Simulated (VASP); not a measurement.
# AlHO2: single point with PBE

Crystal: AlHO2.

```xyz
16
Lattice="9.4210 0.0000 0.0000 0.0000 2.8450 0.0000 0.0000 0.0000 4.4010" Properties=species:S:1:pos:R:3 pbc="T T T"
Al    8.0738    0.7113    0.2222
Al    1.3472    2.1338    4.1788
Al    6.0577    2.1338    2.4227
Al    3.3633    0.7113    1.9783
H     0.8726    0.7113    1.8162
H     8.5484    2.1338    2.5848
H     3.8379    2.1338    4.0167
H     5.5831    0.7113    0.3843
O     1.8506    0.7113    3.0844
O     7.5704    2.1338    1.3166
O     2.8599    2.1338    0.8839
O     6.5611    0.7113    3.5171
O     0.5215    0.7113    0.8643
O     8.8995    2.1338    3.5367
O     4.1890    2.1338    3.0648
O     5.2320    0.7113    1.3362
```

The cell isn't the ideal one: ions relaxed at fixed cell.

```
Program                : VASP 6.6.1
Task                   : single point
Functional             : PBE
Potentials or basis    : VASP PAW PBE potentials, release 64 (Al, H, O)
Cutoff                 : 520 eV
k mesh                 : 3 × 7 × 5
Occupations            : fermi-dirac, width 0.02 eV
Spin                   : no spin polarisation
Dipole correction      : no
Further INCAR settings : LREAL = Auto; ALGO = Fast; EDIFF = 1e-06; NBANDS = 46
```

```json
{
  "Pressure": "4.3 GPa",
  "Largest force": "0.070 eV/Å",
  "Band gap on the k mesh": "5.89 eV, direct"
}
```

Forces in eV/Å, atoms in the order of the input:
```
Al   0.029  0.000 -0.002
Al  -0.029  0.000  0.002
Al  -0.029  0.000 -0.002
Al   0.029  0.000  0.002
H    0.027  0.000  0.064
H   -0.027  0.000 -0.064
H   -0.027  0.000  0.064
H    0.027  0.000 -0.064
O    0.001  0.000 -0.003
O   -0.001  0.000  0.003
O   -0.001  0.000 -0.003
O    0.001  0.000  0.003
O   -0.028  0.000 -0.064
O    0.028  0.000  0.064
O    0.028  0.000 -0.064
O   -0.028  0.000  0.064
```

Stress tensor (GPa, compression positive):
```
4.44 0.00 0.00
0.00 4.89 0.00
0.00 0.00 3.56
```

Levels at points of the mesh, in eV from the valence-band top:
| k point | band 28 | band 29 | band 30 | band 31 | band 32 | band 33 | band 34 | band 35 | band 36 | band 37 |
| --- | --- | --- | --- | --- | --- | --- | --- | --- | --- | --- |
| (0.00, 0.00, 0.00) | -0.64 | -0.53 | -0.20 | -0.20 | 0.00 | 5.89 | 8.50 | 8.52 | 9.10 | 9.35 |

It took 2.7 min on 1 thread of Intel(R) Xeon(R) Platinum 8488C (Sapphire Rapids), on a shared host, peak memory 0.27 GiB.

Caveat: an odd mesh through Γ misses points on the zone boundary, where band edges often lie.
